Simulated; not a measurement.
The system is NdSb.

```
Nd Sb
1.0
     0.00000    3.16900    3.16900
     3.16900    0.00000    3.16900
     3.16900    3.16900    0.00000
Nd Sb
1 1
Direct
  0.00000 0.00000 0.00000
  0.50000 0.50000 0.50000
```

Alike in all runs: program unnamed; functional PBE; potentials or basis built-in PAW; cutoff 420 eV (not typed: the program's choice for these potentials); k mesh 7 × 7 × 7; occupations fermi-dirac, width 0.05 eV.

The same cell was started in several ways:

| start | free energy over the lowest (meV/atom) | net moment (μB) | site or absolute moments (μB) | gap |
| --- | --- | --- | --- | --- |
| no spin polarisation | 934.3 | - | - | none (metal or under the smearing width) |
| collinear spin, random start of up to 1.44 μB | 0.0 | -3.07 | Nd -3.13; Sb +0.09 | none (metal or under the smearing width) |
| collinear spin, ferromagnetic start of up to 3 μB | 1.9 | 3.08 | Nd +3.14; Sb -0.09 | none (metal or under the smearing width) |

Allowing spin polarisation gains 934 meV/atom. A still lower state may exist.

Caveats: without U or exact exchange the f levels are misplaced, which can close gaps and shift moments and volumes; the magnetic or orbital state may not be the lowest (some runs); spin-orbit coupling is left out, which moves the levels of the heavy elements (some runs).

Cost: 3 timed runs behind this (PBE single point; inputs of 2 atoms) needed 4.7 to 15 s of wall time each, on 2 threads of AMD EPYC 7R43 (Zen 3). Launch command: `dft run input.yaml --threads 2 --pin off --max-ram 5632MiB --backend cpu --events-out ev --progress --plain --runs-dir out`. The hosts were shared with other jobs. The program was a development build.
